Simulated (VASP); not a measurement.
Crystal: FeI2.

```
I Fe
1.0
     4.04000    0.00000    0.00000
    -2.02000    3.49874    0.00000
     0.00000    0.00000    6.75000
I Fe
2 1
Direct
  0.66667 0.33333 0.75000
  0.33333 0.66667 0.25000
  0.00000 0.00000 0.00000
```

| Item | Value |
| --- | --- |
| Program | VASP 6.6.1 |
| Task | relaxation of cell and atoms |
| Functional | optB88-vdW |
| Potentials or basis | VASP PAW PBE potentials, release 64 (I, Fe) |
| Cutoff | 600 eV |
| k mesh | 8 × 8 × 4 |
| Occupations | fermi-dirac, width 0.05 eV |
| Spin | collinear spin, ferromagnetic start |
| Starting moments | [0.0, 0.0, 3.0] μB |

At the start: pressure -1.7 GPa; volume 31.80 Å³/atom.

Q: How do energy, volume and symmetry change on relaxing?

A: Over 12 steps the energy falls by 12.6 meV/atom and the volume is 31.20 Å³/atom (-1.9 %); space group P-3m1 (No. 164, to 0.05 Å); moment 4.00 μB per cell.

The path:
```tsv
step	energy change (eV)	largest force (eV/Å)	pressure (GPa)	volume (Å³)
1	0.0000	0.4536	-1.66	95.41
2	-0.0315	0.0812	0.42	90.93
3	-0.0319	0.1196	0.20	91.34
4	-0.0337	0.0943	0.16	91.71
5	-0.0362	0.0209	0.03	92.81
6	-0.0362	0.0113	0.01	92.96
7	-0.0372	0.0127	-0.02	93.22
8	-0.0377	0.0144	-0.04	93.46
9	-0.0378	0.0191	-0.07	93.94
10	-0.0379	0.0169	-0.06	93.72
11	-0.0379	0.0156	0.11	93.44
12	-0.0379	0.0028	0.01	93.60
```

Final structure:
```xyz
3
Lattice="4.0031 0.0000 0.0000 -2.0016 3.4668 0.0000 0.0000 0.0000 6.7447" Properties=species:S:1:pos:R:3 pbc="T T T"
I     2.0016    1.1556    5.1206
I     0.0000    2.3112    1.6240
Fe    0.0000    0.0000    0.0000
```

Caveat: the PAW data sets were made with another functional, which shifts forces and pressure a little.

Cost: the optB88-vdW cell relaxation behind this (3 atoms in its input) took 19 min on one MPI rank of Intel Xeon 6975P-C (Granite Rapids). The command was `mpirun -np 1 vasp_std > vasp.out`. The host was shared, so the time is rough.
